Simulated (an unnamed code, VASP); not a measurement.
# HfSiO4 (I4_1/amd): VASP beside the unnamed code, part 2 of 2

Wanted: the spread between two codes on one cell, functional and k mesh. The cell is taken from a series of runs on this material, whose earlier steps may have relaxed, scaled, displaced or heated it; both programs get it as it stands.

VASP 6.6.1 and the unnamed code.

So far: Set-up; the unnamed code: relaxation of cell and atoms, PBEsol.

## Step 3: VASP: relaxation of cell and atoms, PBEsol

Level of this step: PBEsol; plane waves and PAW (Hf_pv, Si, O) (VASP).

The same cell, functional and mesh now go to VASP, with its own data sets.

Lines of VASP's logs that name or quote its potential files are left out.

Input file INCAR:

```
SYSTEM = HfSiO4
PREC = Accurate
ENCUT = 600
EDIFF = 1E-07
NELM = 120
ISMEAR = 0
SIGMA = 0.01
LREAL = .FALSE.
ALGO = Normal
GGA = PS
NBANDS = 50
LASPH = .TRUE.
LORBIT = 11
LWAVE = .FALSE.
LCHARG = .FALSE.
ISIF = 3
IBRION = 2
NSW = 80
EDIFFG = -0.005
GGA_COMPAT = .FALSE.
NELMIN = 4
EFERMI = MIDGAP
KPAR = 2
```

Input file POSCAR:

```
HfSiO4
1.0
   -3.2767020000      3.2767020000      2.9822470000
    3.2767020000     -3.2767020000      2.9822470000
    3.2767020000      3.2767020000     -2.9822470000
Hf Si O
2 2 8
Direct
    0.0000000000      0.0000000000      0.0000000000
    0.7500247667      0.2499792941      0.5000454726
    0.2499792941      0.7500247667      0.5000454726
    0.4999585883      0.4999585883      0.0000000000
    0.1342146223      0.3193092693      0.8149962981
    0.0692430909      0.7543832104      0.6851401195
    0.0692430909      0.3841939164      0.3149508256
    0.5043170320      0.3192223850      0.1850946470
    0.6807816758      0.4956870288      0.8149962981
    0.6158101444      0.9307609700      0.6851401195
    0.2456208504      0.9307609700      0.3149508256
    0.6808624504      0.8659570974      0.1850946470
```

Input file KPOINTS:

```
Automatic mesh
0
Gamma
6 6 6
0 0 0
```

PAW data sets: Hf_pv, Si and O (PBE family, release 64).

Run with:

```console
mpirun -np 2 vasp_std
```

Numbers of over 12 decimals in the logs are rounded to 6 here.

Log:

```text
[banner, memory and clock lines left out]
running    2 mpi-ranks, on    1 nodes
 distrk:  each k-point on    1 cores,    2 groups
 distr:  one band on    1 cores,    1 groups

 POSCAR found type information on POSCAR HfSiO
 POSCAR found :  3 types and      12 ions
|                                                                             |
|               ----> ADVICE to this user running VASP <----                  |
|                                                                             |
|     You enforced a specific xc type in the INCAR file but a different       |
|     [... a line on the potential file left out ...]
|     I HOPE YOU KNOW WHAT YOU ARE DOING!                                     |
|                                                                             |

 LDA part: xc-table for (Slater+PW92), standard interpolation
 POSCAR, INCAR and KPOINTS ok, starting setup
 FFT: planning ... GRIDC
 FFT: planning ... GRID_SOFT
 FFT: planning ... GRID
 WAVECAR not read
 entering main loop
       N       E                     dE             d eps       ncg     rms          rms(c)
DAV:   1     0.493849612105E+03    0.49385E+03   -0.45783E+04 11200   0.166E+03
DAV:   2    -0.966822897100E+02   -0.59053E+03   -0.57248E+03 13666   0.389E+02
DAV:   3    -0.128475075944E+03   -0.31793E+02   -0.31630E+02 13544   0.856E+01
DAV:   4    -0.128884146829E+03   -0.40907E+00   -0.40845E+00 14560   0.106E+01
DAV:   5    -0.128889143559E+03   -0.49967E-02   -0.49947E-02 14016   0.110E+00    0.752E+01
DAV:   6    -0.113708118305E+03    0.15181E+02   -0.59981E+01 12752   0.351E+01    0.605E+01
DAV:   7    -0.113528760257E+03    0.17936E+00   -0.30126E+00 14256   0.816E+00    0.398E+01
DAV:   8    -0.113503955763E+03    0.24804E-01   -0.44269E-01 13744   0.399E+00    0.102E+01
DAV:   9    -0.113464659400E+03    0.39296E-01   -0.15647E-01 12804   0.206E+00    0.286E+00
DAV:  10    -0.113464524574E+03    0.13483E-03   -0.86753E-03 14272   0.497E-01    0.386E-01
DAV:  11    -0.113464403136E+03    0.12144E-03   -0.91276E-04 13552   0.153E-01    0.385E-01
DAV:  12    -0.113464461054E+03   -0.57918E-04   -0.13135E-04 13718   0.544E-02    0.137E-01
DAV:  13    -0.113464476203E+03   -0.15148E-04   -0.15085E-05 14328   0.211E-02    0.437E-02
DAV:  14    -0.113464476017E+03    0.18604E-06   -0.60555E-07 13684   0.442E-03    0.713E-03
DAV:  15    -0.113464476134E+03   -0.11740E-06   -0.33038E-07 12272   0.279E-03    0.275E-03
DAV:  16    -0.113464476137E+03   -0.35479E-08   -0.18204E-08  8100   0.808E-04
   1 F= -.11346448E+03 E0= -.11346448E+03  d E =-.113464E+03
[... from here on, the cycles between the ionic steps are left out ...]
   2 F= -.11343493E+03 E0= -.11343493E+03  d E =0.295476E-01
   3 F= -.11347808E+03 E0= -.11347808E+03  d E =-.136042E-01
   4 F= -.11347931E+03 E0= -.11347931E+03  d E =-.123167E-02
   5 F= -.11347939E+03 E0= -.11347939E+03  d E =-.131300E-02
   6 F= -.11348012E+03 E0= -.11348012E+03  d E =-.728859E-03
   7 F= -.11348021E+03 E0= -.11348021E+03  d E =-.812575E-03
   8 F= -.11348001E+03 E0= -.11348001E+03  d E =0.191838E-03
 trial-energy change:    0.000192  1 .order    0.000191   -0.000218    0.000599
 step:   0.2444(harm=  0.2460)  dis= 0.00025  next Energy=  -113.480235 (dE=-0.289E-04)
 bond charge predicted
       N       E                     dE             d eps       ncg     rms          rms(c)
DAV:   1    -0.113480288371E+03   -0.27428E-03   -0.20128E-02 11208   0.737E-01    0.147E-01
DAV:   2    -0.113480258990E+03    0.29381E-04   -0.72933E-04 13452   0.137E-01    0.517E-02
DAV:   3    -0.113480239058E+03    0.19932E-04   -0.71644E-05 13016   0.517E-02    0.217E-02
DAV:   4    -0.113480234956E+03    0.41021E-05   -0.13833E-05 14288   0.227E-02    0.174E-02
DAV:   5    -0.113480234436E+03    0.52022E-06   -0.37148E-06 13546   0.103E-02    0.949E-03
DAV:   6    -0.113480234630E+03   -0.19400E-06   -0.60411E-07 12748   0.449E-03    0.553E-03
DAV:   7    -0.113480234801E+03   -0.17094E-06   -0.10251E-07  6514   0.189E-03    0.165E-03
DAV:   8    -0.113480234768E+03    0.32436E-07   -0.11694E-07  6616   0.199E-03
   9 F= -.11348023E+03 E0= -.11348023E+03  d E =-.288379E-04
 curvature:  -0.15 expect dE=-0.407E-06 dE for cont linesearch -0.622E-09
 trial: gam=-0.01354 g(F)=  0.180E-05 g(S)=  0.950E-06 ort = 0.109E-05 (trialstep = 0.786E+00)
 search vector abs. value=  0.277E-05
 reached required accuracy - stopping structural energy minimisation
```

Parts of OUTCAR (step 3):

```text
ion  position               nearest neighbor table
   1  0.000  0.000  0.000-   6 2.10  11 2.10  10 2.10   7 2.10  12 2.26   8 2.26   5 2.26   9 2.26
                             4 2.98   4 2.98   2 3.60   2 3.60   2 3.60   2 3.60
   2  0.750  0.250  0.500-  12 2.10   5 2.10   9 2.10   8 2.10  10 2.26   7 2.26  11 2.26   6 2.26
                             3 2.98   3 2.98   1 3.60   1 3.60   1 3.60   1 3.60
   3  0.250  0.750  0.500-   6 1.62  10 1.62  11 1.62   7 1.62   2 2.98   2 2.98
   4  0.500  0.500  0.000-   5 1.62   9 1.62   8 1.62  12 1.62   1 2.98   1 2.98
   5  0.134  0.319  0.815-   4 1.62   2 2.10   1 2.26
   6  0.069  0.754  0.685-   3 1.62   1 2.10   2 2.26
   7  0.069  0.384  0.315-   3 1.62   1 2.10   2 2.26
   8  0.504  0.319  0.185-   4 1.62   2 2.10   1 2.26
   9  0.681  0.496  0.815-   4 1.62   2 2.10   1 2.26
  10  0.616  0.931  0.685-   3 1.62   1 2.10   2 2.26
  11  0.246  0.931  0.315-   3 1.62   1 2.10   2 2.26
  12  0.681  0.866  0.185-   4 1.62   2 2.10   1 2.26

  LATTYP: Found a body centered tetragonal cell.
 ALAT       =     6.5534040000
 C/A-ratio  =     0.9101367778

 Subroutine GETGRP returns: Found  1 space group operations
 (whereof  1 operations were pure point group operations)

The static configuration has the point symmetry C_1 .

 Found    112 irreducible k-points:

   k-points           NKPTS =    112   k-points in BZ     NKDIM =    112   number of bands    NBANDS=     50

   dimension x,y,z NGX =    48 NGY =   48 NGZ =   48
   dimension x,y,z NGXF=    96 NGYF=   96 NGZF=   96

   ENCUT  =  600.0 eV  44.10 Ry    6.64 a.u.  11.01 11.01 11.01*2*pi/ulx,y,z

   NELECT =      76.0000    total number of electrons

 k-points in reciprocal lattice and weights: Automatic mesh
   0.00000000  0.00000000  0.00000000       0.005
   0.16666667  0.00000000 -0.00000000       0.009
   0.16666667  0.00000000 -0.16666667       0.009
   0.00000000  0.16666667 -0.16666667       0.009
   0.00000000  0.16666667 -0.00000000       0.009
   0.33333333  0.00000000 -0.00000000       0.009
   0.33333333  0.00000000 -0.33333333       0.009
   0.00000000  0.33333333 -0.33333333       0.009
   0.00000000  0.33333333 -0.00000000       0.009
[...]
-0.33333333 -0.33333333  0.33333333       0.009
   0.50000000  0.50000000  0.50000000       0.005

 average (electrostatic) potential at core
       1 -37.2449       2 -37.2445       3 -84.1137       4 -84.1134       5 -70.2522
       6 -70.2523       7 -70.2528       8 -70.2526       9 -70.2527      10 -70.2526
      11 -70.2528      12 -70.2525

 E-fermi :   5.9194

 k-point     1 :       0.0000    0.0000    0.0000
  band No.  band energies     occupation
    ...
     34       2.5817      2.00000
     35       2.6596      2.00000
     36       2.6597      2.00000
     37       2.6622      2.00000
     38       3.2185      2.00000
     39       9.0354      0.00000
     40       9.2472      0.00000
     41       9.3765      0.00000
     42       9.4713      0.00000
     43       9.4715      0.00000
    ...

 k-point     2 :       0.1667    0.0000   -0.0000
  band No.  band energies     occupation
    ...
     34       2.3664      2.00000
     35       2.5719      2.00000
     36       2.6576      2.00000
     37       2.7819      2.00000
     38       3.1629      2.00000
     39       8.9767      0.00000
     40       9.2688      0.00000
     41       9.4035      0.00000
     42       9.6155      0.00000
     43       9.7357      0.00000
    ...

 k-point     3 :       0.1667    0.0000   -0.1667
  band No.  band energies     occupation
    ...
     34       2.3664      2.00000
     35       2.5720      2.00000
     36       2.6575      2.00000
     37       2.7820      2.00000
     38       3.1629      2.00000
     39       8.9767      0.00000
     40       9.2688      0.00000
     41       9.4034      0.00000
     42       9.6156      0.00000
     43       9.7357      0.00000
    ...

  Total        0.0024798      0.0079738      0.0125130     -0.0000625     -0.0005464      0.0021799
  in kB        0.0309970      0.0996717      0.1564105     -0.0007809     -0.0068304      0.0272485
  external PRESSURE =       0.0956931 kB  Pullay stress =       0.0000000 kB

  energy-cutoff  :      600.00
  volume of cell :      128.18
      direct lattice vectors                 reciprocal lattice vectors
    -3.279534506  3.279463618  2.979391681     0.000000444  0.152463663  0.167820305
     3.279503145 -3.279491493  2.979388145     0.152461834  0.000000353  0.167820395
     3.279553108  3.279510092 -2.979422394     0.152460526  0.152462444  0.000001516

 POSITION                                       TOTAL-FORCE (eV/Angst)
 -----------------------------------------------------------------------------------
      0.00026      0.00006     -0.00003        -0.001433     -0.000233      0.000226
      0.00018      3.27953      1.48964        -0.000559      0.001013      0.000189
      3.27971      0.00003      1.48965         0.001356      0.000964     -0.001566
      0.00008      0.00012      2.97938         0.000374     -0.000933     -0.001418
      3.27978      2.06411     -1.08793        -0.000518     -0.000773      0.000436
      4.49520      0.00000      0.40166         0.000348      0.000203      0.002573
      2.06424      0.00007      0.40171        -0.001244     -0.000028      0.001023
      0.00016      1.21557      1.89144        -0.000200      0.000694      0.000329
      2.06413      3.27965      1.08781        -0.000046     -0.000231     -0.000451
      3.27966      1.21552      2.57757         0.000189      0.001521     -0.001474
      3.27972     -1.21538      2.57759        -0.000041     -0.002286     -0.000730
      1.21560      0.00007      4.06720         0.001775      0.000088      0.000864
 -----------------------------------------------------------------------------------
    total drift:                               -0.000015     -0.000002      0.000038

  FREE ENERGIE OF THE ION-ELECTRON SYSTEM (eV)
  ---------------------------------------------------
  free  energy   TOTEN  =      -113.4802347683 eV

  energy  without entropy=     -113.4802347683  energy(sigma->0) =     -113.48023477

 reached required accuracy - stopping structural energy minimisation

 total charge
# of ion       s       p       d       tot
------------------------------------------
    1        0.298   6.626   1.416   8.340
    2        0.298   6.626   1.416   8.340
    3        0.670   1.015   0.000   1.686
    4        0.670   1.015   0.000   1.686
    5        1.549   3.603   0.000   5.152
    6        1.549   3.603   0.000   5.152
    7        1.549   3.603   0.000   5.152
    8        1.549   3.603   0.000   5.152
    9        1.549   3.603   0.000   5.152
   10        1.549   3.603   0.000   5.152
   11        1.549   3.603   0.000   5.152
   12        1.549   3.603   0.000   5.152
--------------------------------------------------
tot         14.327  44.108   2.832  61.267

[... 3 further parts left out ...]
```

CONTCAR:

```
HfSiO4
   1.00000000000000
    -3.2795345061784409    3.2794636183740096    2.9793916810345498
     3.2795031451378316   -3.2794914927563612    2.9793881452791786
     3.2795531078255351    3.2795100917352409   -2.9794223942570577
  Hf              Si              O
     2     2     8
Direct
     0.0000044634820389    0.0000341319745392    0.0000490718296439
     0.7500000471796097    0.2500206737342360    0.5000351289551103
     0.2499998298470069    0.7500236409685462    0.5000330799370768
     0.5000187960917697    0.5000141257602834    0.0000349742848067
     0.1321263365624147    0.3174653870366667    0.8147344172556708
     0.0674086048799663    0.7527529611351823    0.6853417271088245
     0.0674266895720594    0.3821338212378947    0.3147257932765136
     0.5027521285488231    0.3174468727523792    0.1853545496434535
     0.6825853328182402    0.4972591895074919    0.8147239416123860
     0.6178923676246101    0.9325915651553160    0.6853429194383578
     0.2472715310737483    0.9326036907526442    0.3147312430087329
     0.6825694785197198    0.8678914363848242    0.1853478792494170
```

Harder data sets than Hf_pv exist (the GW ones), and pressures, volumes and forces can shift noticeably with them.

## Step 4: Comparison

Known differences besides the potentials themselves: fixed occupations in the unnamed code, narrow Gaussian smearing in VASP; the data sets hold 108 valence electrons in the unnamed code (on its default PAW (the set named soft_2) files) and 76 in VASP; the cutoff is 420 eV in the unnamed code and 600 eV in VASP; the unnamed code makes its cores anew for this functional, VASP keeps those of its PBE data sets; the unnamed code adds a Pulay correction to the stress that steers its cell, VASP none. Total energies have different zeros and are not compared.

Both answers:

```
                                         quantity  unnamed   VASP  difference
                                      volume (Å³)  129.24  128.18     +0.83 %
edge a after relaxation, in the typed setting (Å)   5.528   5.512     +0.28 %
```

## Step 5: What came out

```json
{
  "difference in volume (relaxation of cell and atoms, PBEsol)": "0.83 %"
}
```

**Reading.** The difference in volume is 0.83 % (relaxation of cell and atoms, PBEsol), within the 1.2 % picked in this series as the mark of a large difference, as far as the stopping tolerances let one tell. The data sets hold unlike numbers of valence electrons (108 in the unnamed code and 76 in VASP), so part of the differences may come from the potentials. Such differences can come from data sets, numerical settings and the points named under the comparisons, not from the functional's error against experiment.

[Lines on the potential files, build, host, timing and source positions are cut from VASP's logs without a mark.]

[Logs are printed without paths, hosts, clocks, repeated set-up lines and the standing remarks that a program may print on its own settings, such as how far it seeks lower states.]

[Hosts, paths, dates, database ids (printed as entryN), source tags and the programs' standing remarks are cut or masked in the printed files.]

[VASP runs that did not converge can be left out without a line of their own.]
